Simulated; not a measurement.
# LiMgH14Cl3O7: ¹⁷O NMR of the central transition

Cell: a Materials Project structure (computed, not necessarily an observed phase), taken as it stands.

```
CELL_PARAMETERS angstrom
6.67615 0.00000 0.00000
0.21493 6.68614 0.00000
0.21967 0.21490 6.88745
ATOMIC_POSITIONS crystal
Li 0.56141 0.56163 0.56415
Mg 0.15345 0.15397 0.15319
H 0.49607 0.93371 0.23766
H 0.23698 0.49521 0.94060
H 0.93750 0.23421 0.49044
H 0.22625 0.92240 0.82102
H 0.81742 0.22974 0.92638
H 0.91976 0.81366 0.22631
H 0.48732 0.11196 0.38329
H 0.38896 0.49006 0.11310
H 0.11391 0.38590 0.48454
H 0.35291 0.11756 0.80802
H 0.80127 0.35917 0.11422
H 0.11392 0.80415 0.35151
H 0.87282 0.70874 0.70494
H 0.69930 0.87221 0.71570
Cl 0.63831 0.21038 0.64712
Cl 0.63858 0.63157 0.23129
Cl 0.20937 0.64546 0.64239
O 0.42960 0.06448 0.26392
O 0.26726 0.42864 0.06577
O 0.06650 0.26428 0.42497
O 0.72647 0.72667 0.71533
O 0.23964 0.05444 0.87807
O 0.87279 0.24348 0.05529
O 0.05136 0.87357 0.24003
```

Sites (sets of like atoms) are named by element and the number of their first atom in this list.

Level of theory: DFT, r2SCAN, plane waves and PAW, scalar-relativistic, 500 eV cutoff, Γ-centred 4×4×4 k-points, Fermi–Dirac smearing 0.02 eV.

¹⁷O has I = 5/2 and Q = -25.58 mb (Pyykkö 2018); at 11.7 T its Larmor frequency is ν₀ = 67.6 MHz. Only the quadrupole interaction is simulated: positions count from each site's isotropic chemical shift, and shift anisotropy, dipolar and J coupling are left out.

**Question.** Simulate the second-order pattern (static powder, Gaussian broadening 2 kHz) of site O23 (2 H at 0.98 Å, 1 Li at 1.94 Å).

**Answer.** The calculation gives C_Q = 9.72 MHz and η = 0.75, so ν_Q = 1.46 MHz and the centre of gravity lies at -148 ppm (-9.97 kHz).

(offset (kHz), height): (-53.80, 0), (-51.66, 0), (-49.53, 9), (-47.39, 29), (-45.26, 32), (-43.13, 33), (-40.99, 34), (-38.86, 35), (-36.73, 36), (-34.59, 37), (-32.46, 39), (-30.33, 40), (-28.19, 42), (-26.06, 44), (-23.93, 46), (-21.79, 48), (-19.66, 51), (-17.53, 54), (-15.39, 58), (-13.26, 63), (-11.12, 70), (-8.99, 83), (-6.86, 100), (-4.72, 87), (-2.59, 80), (-0.46, 79), (1.68, 82), (3.81, 86), (5.94, 98), (8.08, 74), (10.21, 44), (12.34, 37), (14.48, 34), (16.61, 32), (18.74, 30), (20.88, 29), (23.01, 26), (25.15, 8), (27.28, 0), (29.41, 0)

The largest force is 0.7 eV/Å, so the atoms aren't at the calculated equilibrium and relaxing them would move these values.

Hardware: 1 thread of Intel Xeon 6975P-C (Granite Rapids) (x86_64; 16 cores open to the job, memory cap 2.5 GiB, no GPU), a shared host with a load of 0.3 a core. Wall time 92 s, CPU time 92 s, peak memory 1.5 GiB.
